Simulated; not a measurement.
Relaxation of Al$_{16}$CN$_{15}$

Level of theory: DFT PBE, scalar-relativistic, plane waves, PAW. Run with 420 eV cutoff, 2×2×2 k-mesh, shifted by half a step, Gaussian smearing of 0.01 eV, collinear spin.

What was changed: C on a N site (Wyckoff letter c), charge +0, atoms relaxed at the host's cell.

In a supercell of 32 atoms the defect feels its periodic images, and the cell reads as a metal on the mesh, so a level in the gap can't be told from a carrier in the bands.

Command:

```bash
dft run input.yaml --threads 4 --pin off --max-ram 6144MiB --backend cpu --events-out ev --progress --plain --runs-dir out
```

Input:

```yaml
crystal:
  lattice:
    - [-4.4031742015, -4.4031742015, 4.4031742015]
    - [4.4031742015, -4.4031742015, -4.4031742015]
    - [4.4031742015, 4.4031742015, 4.4031742015]
  atoms:
    - { symbol: Al, position: [0.25, 0.0, 0.75], spin: 0.2 }
    - { symbol: Al, position: [0.0, 0.0, 0.0] }
    - { symbol: Al, position: [0.5, 0.75, 0.75], spin: 0.2 }
    - { symbol: Al, position: [0.25, 0.75, 0.0], spin: 0.2 }
    - { symbol: Al, position: [0.0, 0.75, 0.25] }
    - { symbol: Al, position: [0.75, 0.0, 0.25] }
    - { symbol: Al, position: [0.5, 0.0, 0.5] }
    - { symbol: Al, position: [0.0, 0.25, 0.75] }
    - { symbol: Al, position: [0.75, 0.5, 0.75] }
    - { symbol: Al, position: [0.5, 0.5, 0.0] }
    - { symbol: Al, position: [0.25, 0.5, 0.25] }
    - { symbol: Al, position: [0.0, 0.5, 0.5], spin: 0.2 }
    - { symbol: Al, position: [0.75, 0.75, 0.5] }
    - { symbol: Al, position: [0.75, 0.25, 0.0] }
    - { symbol: Al, position: [0.5, 0.25, 0.25] }
    - { symbol: Al, position: [0.25, 0.25, 0.5] }
    - { symbol: C, position: [0.25, 0.75, 0.75], spin: 0.2 }
    - { symbol: "N", position: [0.0, 0.75, 0.0] }
    - { symbol: "N", position: [0.5, 0.5, 0.75] }
    - { symbol: "N", position: [0.25, 0.5, 0.0] }
    - { symbol: "N", position: [0.0, 0.5, 0.25] }
    - { symbol: "N", position: [0.75, 0.75, 0.25] }
    - { symbol: "N", position: [0.5, 0.75, 0.5] }
    - { symbol: "N", position: [0.0, 0.0, 0.75] }
    - { symbol: "N", position: [0.75, 0.25, 0.75] }
    - { symbol: "N", position: [0.5, 0.25, 0.0] }
    - { symbol: "N", position: [0.25, 0.25, 0.25] }
    - { symbol: "N", position: [0.0, 0.25, 0.5] }
    - { symbol: "N", position: [0.75, 0.5, 0.5] }
    - { symbol: "N", position: [0.75, 0.0, 0.0] }
    - { symbol: "N", position: [0.5, 0.0, 0.25] }
    - { symbol: "N", position: [0.25, 0.0, 0.5] }
  host:
    lattice:
      - [0.0, 2.2015871008, 2.2015871008]
      - [2.2015871008, 0.0, 2.2015871008]
      - [2.2015871008, 2.2015871008, 0.0]
    atoms:
      - { symbol: Al, position: [0.0, 0.0, 0.0] }
      - { symbol: "N", position: [0.75, 0.75, 0.75] }
basis:
  ecutwfc: 420
  xc_grid: 2
kpoints:
  mp_grid: { grid: [2, 2, 2], shift: [0.5, 0.5, 0.5] }
hamiltonian:
  xc: pbe
scf:
  occupations: { method: gaussian, width: 0.01 }
output:
  forces: true
  stress: false
  eigenvalues: true
  populations: true
  charged_corrections:
    defect_position: [0.25, 0.75, 0.75]
    epsilon: [[8.6591, 0.0, 0.0], [0.0, 8.6591, 0.0], [0.0, 0.0, 8.6591]]
magnetization:
  spin_polarized: true
relax:
  adjacent_minimum: "off"
  f_tol: 0.025
  max_steps: 45
```

F is the free energy.

Steps:

| step | F − F(1) (eV) | largest force component (eV/Å) |
| --- | --- | --- |
| 1 | 0.0000 | 0.520 |
| 2 | -0.1065 | 0.256 |
| 3 | -0.1311 | 0.010 |
| 4 | -0.1311 | 0.010 |

Relaxed structure:

```xyz
32
Lattice="-4.4032 -4.4032 4.4032 4.4032 -4.4032 -4.4032 4.4032 4.4032 4.4032" Properties=species:S:1:pos:R:3 pbc="T T T"
Al    2.2309    2.1723    4.3739
Al   -0.0047   -0.0073    0.0073
Al    4.3739   -2.2309    2.2309
Al    2.2309   -4.3739   -2.1723
Al    4.4105   -2.1943   -2.1968
Al   -2.2089   -2.1943    4.3984
Al    0.0073    0.0047    4.4105
Al    4.4105    2.1968    2.1943
Al    2.1943   -2.2063    4.4105
Al    0.0073   -4.4105   -0.0047
Al    2.2063   -2.1943    0.0073
Al    4.3739    0.0293   -0.0293
Al    2.1943   -4.4105    2.2063
Al   -2.2089   -4.3984    2.1943
Al   -0.0047   -2.1943    2.1943
Al    2.2063   -0.0073    2.1943
C     5.5040   -1.1008    1.1008
N     3.3183   -3.2865   -3.3024
N     3.2865   -1.1007    3.3183
N     1.1007   -3.2865   -1.0849
N     3.2865   -1.1008   -1.1167
N     1.1008   -5.5040    1.1008
N     3.2865   -3.3183    1.1007
N     3.3183    3.3024    3.2865
N     1.1008   -1.1008    5.5040
N    -1.0849   -3.3183    1.1008
N     1.1008   -1.1008    1.1008
N     3.2865    1.1167    1.1008
N     1.1008   -3.2865    3.2865
N    -3.3023   -3.3183    3.3183
N    -1.0849   -1.1008    3.3183
N     1.1007    1.0849    3.2865
```

The run converged. The run took roughly 110 core-seconds.